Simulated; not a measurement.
NbPS: input and output

The input, for the program (plane waves, PAW):

```yaml
crystal:
  lattice:
    - [0.0, 0.0, 4.691752]
    - [3.413808, 0.0, 0.0]
    - [1.706904, 5.898203, -2.345876]
  atoms:
    - { symbol: Nb, position: [0.6232, 0.8768, 0.2464] }
    - { symbol: Nb, position: [0.3768, 0.1232, 0.7536] }
    - { symbol: P, position: [0.235, 0.5, 0.0] }
    - { symbol: P, position: [0.765, 0.5, 0.0] }
    - { symbol: S, position: [0.212, 0.788, 0.424] }
    - { symbol: S, position: [0.788, 0.212, 0.576] }
  symmetry: { tolerance: 0.0003 }
kpoints:
  mp_grid: { grid: [8, 8, 8], shift: [0, 0, 0] }
  band_path:
    path:
      - [0.0, 0.0, 0.0]
      - [0.0, 0.0, -0.5]
      - [0.0, -0.45812558, -0.72906279]
      - [0.0, -0.54187442, -0.27093721]
      - [0.0, 0.0, 0.0]
      - [-0.57909348, 0.0, 0.28954674]
      - [-0.42090652, 0.0, -0.28954674]
      - [0.0, 0.0, -0.5]
      - [0.0, 0.0, 0.0]
      - [0.0, -0.5, -0.5]
      - [-0.5, -0.5, -0.25]
    npoints: 6
magnetization:
  spin_polarized: false
scf:
  occupations: { method: fermi_dirac }
  lower_state_search: "off"
  max_iter: 200
hamiltonian:
  pseudopotentials: { kind: paw }
  xc: pbe
basis:
  ecutwfc: 420
  fft_grid_basis: typed
output:
  forces: true
  stress: true
  eigenvalues: true
  bader: true
  populations: true
  elf: true
  write_potential: true
  volumetric_format: npy
  dos:
    e_range: [-12, 8]
    de: 0.05
    projected: { site_lists: { Nb: [Nb], P: [P], S: [S] } }
checkpoint:
  read: saved_state
```

The saved state is an earlier solution for the same cell, perhaps on another mesh. 

Parts of the output:

```
Free energy (F): -12425.1276 eV
Harris-Foulkes:  -12425.1276 eV  (|F-HF|=9.50e-10)
Internal energy: -12425.0222 eV  (E = F + TS)
E sigma→0 (E₀):  -12425.0749 eV
Entropy (-TS):   -0.1054 eV (-17.572 meV/atom)
Fermi energy:    13.9294 eV
--- Per-component energies (eV) ---
  E_band       = -131.8892
  E_kinetic    = 1154.3603
  E_local      = -2085.2837  (includes V_loc(G=0)·N_el)
  E_nonlocal   = 361.3442
  E_hartree    = 703.5030
  E_xc         = -674.2648
  E_vxc        = -730.5658  (∫ρ·V_xc dr)
  E_paw        = -8485.3575  (= ΣΔE_a)
  E_vpaw       = -238.7501  (= ΣTr[D̂ρ^β])
  E_aug_tail   = 0.0000  (compensation charges beyond the density's cutoff)
  E_ewald      = -3399.3238
  E_smearing   = -0.1054  (= −TS)
--- Forces (eV/Å), atoms counted from 1 ---
  atom   1  Nb     0.0000     0.3794     0.0000
  atom   2  Nb     0.0000    -0.3794     0.0000
  atom   3  P      0.0000     0.0000     0.0610
  atom   4  P      0.0000     0.0000    -0.0610
  atom   5  S      0.0000    -0.0217     0.0000
  atom   6  S      0.0000     0.0217     0.0000
--- Stress (GPa, compression-positive) ---
        5.7926       0.0000       0.0000
        0.0000       7.3609       0.0000
        0.0000       0.0000       5.4492
  P = ⅓ Tr σ = 6.2009 GPa (62.009 kbar)
--- Löwdin populations: 6 sites ---
  site symbol       q [e]
     0     Nb     12.7322
     1     Nb     12.7322
     2      P      4.9197
     3      P      4.9197
     4      S      6.1566
     5      S      6.1566
  spilling = 0.0080 (of n_electrons = 48.0000)
--- Bader charges: 6 sites ---
  site symbol  charge [e]  shift [e]
     0     Nb      1.5217     0.0018
     1     Nb      1.5217     0.0018
     2      P     -0.6464     0.0011
     3      P     -0.6464     0.0011
     4      S     -0.8753     0.0007
     5      S     -0.8753     0.0007
```

Origin: a database entry at a rescaled volume. Caveats: many states at the Fermi level without spin polarisation, so a magnetic state may lie lower.

The run behind this (6 atoms in its input) took 52 s on one thread (processor not recorded). The program was a development build.
